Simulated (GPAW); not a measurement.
Crystal: TaS2.

```
Ta S
1.0
     3.35000    0.00000    0.00000
    -1.67500    2.90119    0.00000
     0.00000    0.00000    5.86000
Ta S
1 2
Direct
  0.00000 0.00000 0.00000
  0.66667 0.33333 0.75000
  0.33333 0.66667 0.25000
```

```yaml
Program: GPAW 26.7.0
Task: relaxation of cell and atoms
Functional: OLYP
Potentials_or_basis: PAW data sets generated in the run's folder for this functional
Cutoff: 600 eV
Basis: pw
k_mesh: 7 × 7 × 4
Occupations: fermi-dirac, width 0.05 eV
Spin: no spin polarisation
```

At the start: pressure 9.5 GPa; volume 18.98 Å³/atom.

**Question.** How do energy, volume and symmetry change on relaxing?

**Answer.** Over 16 steps the energy falls by 107.2 meV/atom and the volume is 27.83 Å³/atom (+46.6 %); space group P-3m1 (No. 164, to 0.05 Å).

Step by step:
```
step  energy change (eV)  largest force (eV/Å)  pressure (GPa)  volume (Å³)
   1              0.0000                0.8738            9.54        56.95
   2             -0.0642                0.3765            5.96        57.88
   3             -0.1056                0.2876            1.25        59.41
   4             -0.1114                0.3588            0.66        59.78
   5             -0.1476                0.5916           -1.70        62.31
   6             -0.1937                0.6204           -3.01        65.92
   7             -0.2528                0.3003           -2.68        71.66
   8             -0.2717                0.0628           -1.33        74.53
   9             -0.2777                0.1440           -0.78        74.48
  10             -0.2940                0.2836            0.91        73.30
  11             -0.3012                0.2399            1.14        73.37
  12             -0.3117                0.0802            0.80        75.10
  13             -0.3167                0.0146            0.38        77.46
  14             -0.3201                0.0168            0.14        80.60
  15             -0.3211                0.0124            0.05        82.42
  16             -0.3216                0.0035            0.01        83.49
```

Final structure:
```
Ta S
1.0
     3.39746    0.00000    0.00000
    -1.69873    2.94228    0.00000
     0.00000    0.00000    8.35199
Ta S
1 2
Cartesian
  0.0000 0.0000 0.0000
  1.6987 0.9808 6.8358
  0.0000 1.9615 1.5162
```

Caveat: the real-space grid changes only in steps as the cell moves; the volume moved by over 15 % at a fixed basis, so the end points are rough; this functional lacks dispersion, which binds the layers, so the pressure and a relaxed spacing across them are unreliable, and here the layers came unbound; the volume moved by +47 % from the deposited cell, more than functionals usually miss.

Cost: the OLYP cell relaxation behind this (3 atoms in its input) took 3.3 min of wall time on one thread of Intel Xeon 6975P-C (Granite Rapids). The host was shared with other jobs, which can slow a run.
